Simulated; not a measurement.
FePt3 (Isoferroplatinum):

```xyz
4
Lattice="3.8640 0.0000 0.0000 0.0000 3.8640 0.0000 0.0000 0.0000 3.8640" Properties=species:S:1:pos:R:3 pbc="T T T"
Pt    1.9320    1.9320    0.0000
Pt    1.9320    0.0000    1.9320
Pt    0.0000    1.9320    1.9320
Fe    0.0000    0.0000    0.0000
```

```yaml
Program: an electronic-structure code
Task: relaxation of cell and atoms
Functional: PBE
Potentials_or_basis: built-in PAW
Cutoff: "420 eV (not typed: the program's choice for these potentials)"
k_mesh: 7 × 7 × 7
Occupations: fermi-dirac, width 0.05 eV
Spin: collinear spin, ferromagnetic start
Starting_moments: "[0.0, 0.0, 0.0, 3.0] μB"
```

At the start: volume 14.42 Å³/atom.

Problem. How do energy, volume and symmetry change on relaxing?

Solution. It ends after 4 steps and the volume is 14.99 Å³/atom (+3.9 %); space group Pm-3m (No. 221, to 0.05 Å); moment 4.44 μB per cell.

The path:
| step | energy change (eV) | largest force (eV/Å) | volume (Å³) |
| --- | --- | --- | --- |
| 1 | 0.0000 | 0.0000 | 57.69 |
| 2 | -0.0622 | 0.0000 | 60.06 |
| 3 | -0.0624 | 0.0000 | 59.96 |
| 4 | -0.0635 | 0.0000 | 59.96 |

Final structure:
```xyz
4
Lattice="3.9139 0.0000 0.0000 0.0000 3.9139 0.0000 0.0000 0.0000 3.9139" Properties=species:S:1:pos:R:3 pbc="T T T"
Pt    1.9570    1.9570    0.0000
Pt    1.9570    0.0000    1.9570
Pt    0.0000    1.9570    1.9570
Fe    0.0000    0.0000    0.0000
```

Caveat: the plane-wave basis is chosen anew once the cell has moved, so the energies of steps on either side of that aren't comparable.

Run time: the PBE cell relaxation behind this (4 atoms in its input) took 18 s of wall time on 2 threads of Arm Neoverse V2, with a peak memory of 0.4 GiB. Launch command: `dft run input.yaml --threads 2 --pin off --max-ram 5632MiB --backend cpu --events-out ev --progress --plain --runs-dir out`. The host was shared, so the time is rough. The program was a development build.
